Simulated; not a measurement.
YZn (Pm-3m): r²SCAN against PBEsol

```xyz
2
Lattice="3.5646 0.0000 0.0000 0.0000 3.5646 0.0000 0.0000 0.0000 3.5646" Properties=species:S:1:pos:R:3 pbc="T T T"
Y     0.0000    0.0000    0.0000
Zn    1.7823    1.7823    1.7823
```

This cell (22.65 Å³ an atom) was relaxed by PAW under r²SCAN, and each functional gets its own cell relaxed so. Quantity: elastic moduli (Hill averages, relaxed ions; θ_D from sound speeds over directions).

Runs: (1) r²SCAN, all-electron LAPW, scalar-relativistic; k mesh 12×12×12, strains of ±0.008, Fermi-Dirac smearing of 0.100 eV, basis error target 0.5 meV/atom. (2) PBEsol, all-electron LAPW, scalar-relativistic; k mesh 12×12×12, strains of ±0.003, Fermi-Dirac smearing of 0.100 eV, basis error target 0.5 meV/atom.

Under r²SCAN: B = 65.2 GPa, G = 39.2 GPa, C11 = 101 GPa, C44 = 50.1 GPa, ν = 0.250, θ_D = 305 K.

Which way does PBEsol move the volume, and by how much?

a = 3.522 Å, 21.84 Å³ an atom: 3.6 % smaller.

What does PBEsol give for these quantities?

| quantity | r²SCAN | PBEsol | change |
| --- | --- | --- | --- |
| B | 65.2 GPa | 66.4 GPa | +2 % |
| G | 39.2 GPa | 35.2 GPa | -10 % |
| C11 | 101 GPa | 96.9 GPa | -4 % |
| C44 | 50.1 GPa | 46.9 GPa | -6 % |
| ν | 0.250 | 0.275 | +10 % |
| θ_D | 305 K | 288 K | -6 % |

Known limits: responses of metals move with mesh and smearing.

Wall-clock times with 2 atoms in the input: r2SCAN elastic-constant run, 3.3 min on one thread of Intel Xeon 6975P-C (Granite Rapids); PBEsol elastic-constant run, 5.1 min on one thread of Arm Neoverse V1. Each time covers all that its run computed. The hosts were shared, so the times are rough. The program was a development build.
